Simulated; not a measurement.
# Relaxation of Al4In5Sb8

Theory: DFT PBEsol, scalar-relativistic, plane waves, PAW. (420 eV cutoff, 3×3×3 k-mesh, Gaussian smearing of 0.02 eV, collinear spin)

What was changed: In interstitial, charge +0, atoms relaxed.

Spin-orbit coupling is left out, which matters for the bands and energies of heavy elements. The starting moments were lost, and the run ended without a moment.

In a supercell of 17 atoms the defect feels its periodic images, and the cell reads as a metal on the mesh, so a level in the gap can't be told from a carrier in the bands.

Command:

```bash
dft run input.yaml --threads 4 --pin off --max-ram 10240MiB --backend cpu --events-out ev --progress --plain --runs-dir out
```

Input:

```yaml
crystal:
  lattice:
    - [4.4775490543, -4.4775490543, -6.3307047653]
    - [4.4775490543, 4.4775490543, 6.3307047653]
    - [-4.4775490543, -4.4775490543, 6.3307047653]
  atoms:
    - { symbol: Al, position: [0.5, 0.5, 0.0] }
    - { symbol: Al, position: [0.0, 0.5, 0.5] }
    - { symbol: Al, position: [0.0, 0.0, 0.0] }
    - { symbol: Al, position: [0.5, 0.0, 0.5] }
    - { symbol: In, position: [0.5, 0.5, 0.5] }
    - { symbol: In, position: [0.0, 0.5, 0.0] }
    - { symbol: In, position: [0.0, 0.0, 0.5] }
    - { symbol: In, position: [0.5, 0.0, 0.0] }
    - { symbol: Sb, position: [0.75, 0.6167466709, 0.3667466709] }
    - { symbol: Sb, position: [0.25, 0.6167466709, 0.8667466709] }
    - { symbol: Sb, position: [0.25, 0.1167466709, 0.3667466709] }
    - { symbol: Sb, position: [0.75, 0.1167466709, 0.8667466709] }
    - { symbol: Sb, position: [0.75, 0.6332533291, 0.8832533291] }
    - { symbol: Sb, position: [0.25, 0.6332533291, 0.3832533291] }
    - { symbol: Sb, position: [0.25, 0.1332533291, 0.8832533291] }
    - { symbol: Sb, position: [0.75, 0.1332533291, 0.3832533291] }
    - { symbol: In, position: [0.7425999068, 0.3665612531, 0.1388034747], spin: 1.0 }
basis:
  ecutwfc: 420
  xc_grid: 2
kpoints:
  mp_grid: { grid: [3, 3, 3], shift: [0.0, 0.0, 0.0] }
hamiltonian:
  xc: pbesol
scf:
  occupations: { method: gaussian, width: 0.02 }
output:
  forces: true
  stress: false
  eigenvalues: true
  populations: true
  write_density: true
  write_potential: true
  elf: true
  volumetric_format: npy
magnetization:
  spin_polarized: true
relax:
  adjacent_minimum: "off"
  f_tol: 0.02
  max_steps: 60
```

F is the free energy.

Steps:

| step | F − F(1) (eV) | largest force component (eV/Å) |
| --- | --- | --- |
| 1 | 0.0000 | 1.376 |
| 2 | -0.2743 | 0.861 |
| 3 | -0.4028 | 0.262 |
| 4 | -0.4407 | 0.109 |
| 5 | -0.4501 | 0.029 |
| 6 | -0.4509 | 0.006 |

Relaxed structure:

```yaml
crystal:
  lattice:
    - [4.47755, -4.47755, -6.33070]
    - [4.47755, 4.47755, 6.33070]
    - [-4.47755, -4.47755, 6.33070]
  atoms:
    - { symbol: Al, position: [0.51062, 0.49766, 0.01036] }
    - { symbol: Al, position: [0.98849, 0.49774, 0.48829] }
    - { symbol: Al, position: [0.00233, 0.00703, 0.01101] }
    - { symbol: Al, position: [0.49654, 0.00712, 0.50532] }
    - { symbol: In, position: [0.49902, 0.50522, 0.50706] }
    - { symbol: In, position: [0.02712, 0.51945, 0.99313] }
    - { symbol: In, position: [0.00064, 0.00642, 0.50664] }
    - { symbol: In, position: [0.47178, 0.96401, 0.99306] }
    - { symbol: Sb, position: [0.74972, 0.62576, 0.37713] }
    - { symbol: Sb, position: [0.24961, 0.59319, 0.84477] }
    - { symbol: Sb, position: [0.24979, 0.12380, 0.37447] }
    - { symbol: Sb, position: [0.74939, 0.11761, 0.86884] }
    - { symbol: Sb, position: [0.75993, 0.64439, 0.88816] }
    - { symbol: Sb, position: [0.25716, 0.64448, 0.38537] }
    - { symbol: Sb, position: [0.24169, 0.12612, 0.88775] }
    - { symbol: Sb, position: [0.73921, 0.12611, 0.38535] }
    - { symbol: In, position: [0.74956, 0.36044, 0.11209] }
```

The run converged. Time: 4.1 min on 4 threads of Oxide Virtual Turin-like Processor (Zen 5), with other jobs on the host, peak memory 2.3 GiB.